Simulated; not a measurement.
# Tungsten, bcc under PBE: testing the plane-wave cutoff

Aim: find which plane-wave cutoff is enough for energy and pressure. The geometry was relaxed under PBE beforehand and stays fixed; 9 values are run, from 150 to 800 eV. Wanted are the values from which on the energy stays within 10 and 1 meV/atom, and the pressure within 0.5 GPa, of the last run. Within the series other settings stay, but some runs also write fields, which adds to their time. Spin polarisation is left out.

Computed with an electronic-structure code (DFT PBE, plane waves with PAW, scalar-relativistic, unless a step says otherwise).

**1. The structure to begin with**

Symmetry: Im-3m, No. 229, cubic system. The conventional cell has a = 3.184 Å, b = 3.184 Å, c = 3.184 Å, α = 90.00°, β = 90.00°, γ = 90.00°. Around W (site symmetry m-3m) lie 8 W at 2.76 Å.

Coordinates:

```cif
data_structure
_symmetry_space_group_name_H-M 'P 1'
_symmetry_Int_Tables_number 1
_cell_length_a 2.7577
_cell_length_b 2.7577
_cell_length_c 2.7577
_cell_angle_alpha 109.471
_cell_angle_beta 109.471
_cell_angle_gamma 109.471
_cell_volume 16.14
loop_
_atom_site_label
_atom_site_type_symbol
_atom_site_fract_x
_atom_site_fract_y
_atom_site_fract_z
_atom_site_occupancy
W1 W 0.00000 0.00000 0.00000 1
```

**2. The usual settings first**

input.yaml

```yaml
crystal:
  lattice:
    - [-1.5921723362, 1.5921723362, 1.5921723362]
    - [1.5921723362, -1.5921723362, 1.5921723362]
    - [1.5921723362, 1.5921723362, -1.5921723362]
  atoms:
    - { symbol: W, position: [0.0, 0.0, 0.0] }
hamiltonian:
  xc: pbe
  pseudopotentials:
    kind: paw
    paw:
      W: "pseudopotentials/W.paw"
basis:
  ecutwfc: 420
  fft_grid_basis: typed
kpoints:
  mp_grid: { grid: [23, 23, 23], shift: [0, 0, 0] }
magnetization:
  spin_polarized: false
scf:
  occupations: { method: fermi_dirac, width: 0.1 }
  lower_state_search: "off"
output:
  stress: true
```

Run with:

```sh
$ dft run input.yaml --threads 1 --pin off --max-ram 3584MiB --backend cpu --events-out ev --progress --plain --runs-dir out
```

**3. With a cutoff of 150 eV**

The run at 150 eV.

input.yaml, as its differences from that of step 2:

```diff
@@ -14,6 +14,6 @@
 basis:
-  ecutwfc: 420
+  ecutwfc: 150
   fft_grid_basis: typed
 kpoints:
-  mp_grid: { grid: [23, 23, 23], shift: [0, 0, 0] }
+  mp_grid: { grid: [14, 14, 14], shift: [0, 0, 0] }
 magnetization:
@@ -25 +25,5 @@
   stress: true
+  write_density: true
+  write_potential: true
+  elf: true
+  volumetric_format: npy
```

**4. With a cutoff of 200 eV**

The run at 200 eV.

input.yaml, as its differences from that of step 3:

```diff
@@ -14,3 +14,3 @@
 basis:
-  ecutwfc: 150
+  ecutwfc: 200
   fft_grid_basis: typed
```

**5. With a cutoff of 250 eV**

The run at 250 eV.

input.yaml, as its differences from that of step 4:

```diff
@@ -14,3 +14,3 @@
 basis:
-  ecutwfc: 200
+  ecutwfc: 250
   fft_grid_basis: typed
```

**6. With a cutoff of 300 eV**

The run at 300 eV.

input.yaml, as its differences from that of step 5:

```diff
@@ -14,3 +14,3 @@
 basis:
-  ecutwfc: 250
+  ecutwfc: 300
   fft_grid_basis: typed
@@ -25,5 +25 @@
   stress: true
-  write_density: true
-  write_potential: true
-  elf: true
-  volumetric_format: npy
```

**7. With a cutoff of 350 eV**

The run at 350 eV.

input.yaml, as its differences from that of step 6:

```diff
@@ -14,3 +14,3 @@
 basis:
-  ecutwfc: 300
+  ecutwfc: 350
   fft_grid_basis: typed
```

**8. With a cutoff of 420 eV**

The run at 420 eV.

input.yaml, as its differences from that of step 7:

```diff
@@ -14,3 +14,3 @@
 basis:
-  ecutwfc: 350
+  ecutwfc: 420
   fft_grid_basis: typed
```

**9. With a cutoff of 500 eV**

The run at 500 eV.

input.yaml, as its differences from that of step 8:

```diff
@@ -14,3 +14,3 @@
 basis:
-  ecutwfc: 420
+  ecutwfc: 500
   fft_grid_basis: typed
```

**10. With a cutoff of 600 eV**

The run at 600 eV.

input.yaml, as its differences from that of step 9:

```diff
@@ -14,3 +14,3 @@
 basis:
-  ecutwfc: 500
+  ecutwfc: 600
   fft_grid_basis: typed
```

**11. With a cutoff of 800 eV**

The run at 800 eV.

input.yaml, as its differences from that of step 10:

```diff
@@ -14,3 +14,3 @@
 basis:
-  ecutwfc: 600
+  ecutwfc: 800
   fft_grid_basis: typed
@@ -25 +25,5 @@
   stress: true
+  write_density: true
+  write_potential: true
+  elf: true
+  volumetric_format: npy
```

(Steps that only read results are left out.)

Before running it: what results should come out?

As calculated:

| quantity | value |
| --- | --- |
| E(σ → 0) stays within 10 meV/atom of 800 eV | from 350 eV on |
| E(σ → 0) stays within 1 meV/atom | from 500 eV on |
| pressure stays within 0.5 GPa | from 300 eV on |
| pressure at 800 eV | -0.02 GPa |
| CPU time, dearest over cheapest | 3.3 |
| run at the usual settings (mesh 23×23×23 against the series' 14×14×14, 420 eV) | -6.9 meV/atom from 800 eV, -0.21 GPa |

At 150 eV the energy differs by +19387 meV/atom and the pressure by -43.8 GPa. Each step up in cutoff lowers the energy. 1 meV/atom is reached at 500 eV; energy differences often converge earlier, as errors cancel.

**Sources of the measured values.**

α-Tungsten is a body-centred cubic metal (Im-3m) whose partly filled 5d band binds it strongly, making it stiff and slow to expand on heating.

Synchrotron diffraction with Rietveld refinement gives a = 3.16047 ± 0.00006 Å for as-printed pure tungsten and 3.16162 ± 0.00004 Å for the tungsten matrix of an as-printed alloy with 0.5 ZrC, which has the larger microstrain [1]. Both lie 0.1–0.2 % below the usual room-temperature constant, far outside the fit errors. Thermal and zero-point expansion together make the room-temperature constant roughly 0.005 Å larger than a static one, so this offset matters in a comparison.

In a 20 nm film between HfO₂ layers on sapphire, the (110) spacing was 0.2252 nm at 1520 °C and 0.2239 nm after cooling to room temperature, with almost all the stress released [6]. Before that relaxation, the same kind of film expanded by 4 × 10⁻⁶ K⁻¹ up to 200 °C, which the source finds in good agreement with bulk tungsten [6]. Substrate curvature gives a mean of 5.1 × 10⁻⁶ K⁻¹ for a nanocrystalline film on silicon, in a study that finds expansion to depend on nanostructure [7]. The two coefficients also differ in direction, out of plane for the first and in plane for the second, and in temperature range.

Surface Brillouin spectroscopy on bulk polycrystalline tungsten, analysed as isotropic, gives E = 387 ± 17 GPa, G = 152.5 ± 4.5 GPa, K = 307 ± 16 GPa and a Poisson ratio of 0.288 ± 0.001, with K bounded above by the literature value [3]. An earlier static compression to 200 GPa, quoted in [2], also gives 307 GPa, with a pressure derivative of 4.53. Because of the bound, the match in K is weak confirmation. A sputtered layer squeezed between diamond micro-anvils reached a = 2.6659 ± 0.0015 Å, from which two equations of state give 423–516 GPa [2]. That point therefore cannot test an equation of state independently.

Hard X-ray photoemission at 5.93 keV on an argon-sputtered polycrystalline foil places the core levels, each to ± 0.05 eV, at 31.3 and 33.5 eV (4f₇/₂, 4f₅/₂), 36.9 and 47.6 eV (5p₃/₂, 5p₁/₂), 75.2 eV (5s), 243.4 and 255.9 eV (4d₅/₂, 4d₃/₂), 1806.3 and 1868.4 eV (3d₅/₂, 3d₃/₂), 2277.5 and 2571.3 eV (3p₃/₂, 3p₁/₂) and 2817.3 eV (3s) [4]. Soft X-ray positions differ by up to 0.3 eV, and the 3p and 3s lines are more than 10 eV wide [4]. An earlier Au Mα measurement, quoted in [4], put 3d₅/₂ at 1807.6 eV. These energies include relaxation around the core hole; semi-local Kohn–Sham eigenvalues lie shallower.

With the metal's L₃ edge set at 10206 eV, the 2p₃/₂ → 5d resonance of a metal disc peaks at 10208 eV, and an emission feature near −35 eV relative to the Fermi energy is assigned to the 4f orbitals alongside a calculated density of states [5]. The photoemission 4f energies are the sharper reference.

Sources

[1] "Alloying Effects on the Microstructure and Properties of Laser Additively Manufactured Tungsten Materials" (2023, arXiv:2311.02034)
[2] "Rapid Growth of Nanocrystalline Diamond on Single Crystal Diamond for Studies on Materials under Extreme Conditions" (2018, doi:10.1038/s41598-018-19915-9)
[3] "Amorphous, ultra-nano- and nano-crystalline tungsten-based coatings grown by Pulsed Laser Deposition: mechanical characterization by Surface Brillouin Spectroscopy" (2017, arXiv:1710.07581)
[4] "Lifetime effects and satellites in the photoelectron spectrum of tungsten metal" (2021, arXiv:2109.04761)
[5] "Comparative study of the around-Fermi electronic structure of 5d metals and metal-oxides by means of high-resolution X-ray emission and absorption spectroscopies" (2020, doi:10.1107/S1600577520003690)
[6] "Structural degradation of tungsten sandwiched in hafnia layers determined by in-situ XRD up to 1520 °C" (2021, doi:10.1038/s41598-021-82821-0)
[7] "Coefficient of thermal expansion of nanostructured tungsten based coatings assessed by thermally induced substrate curvature method" (2017, arXiv:1710.08183)
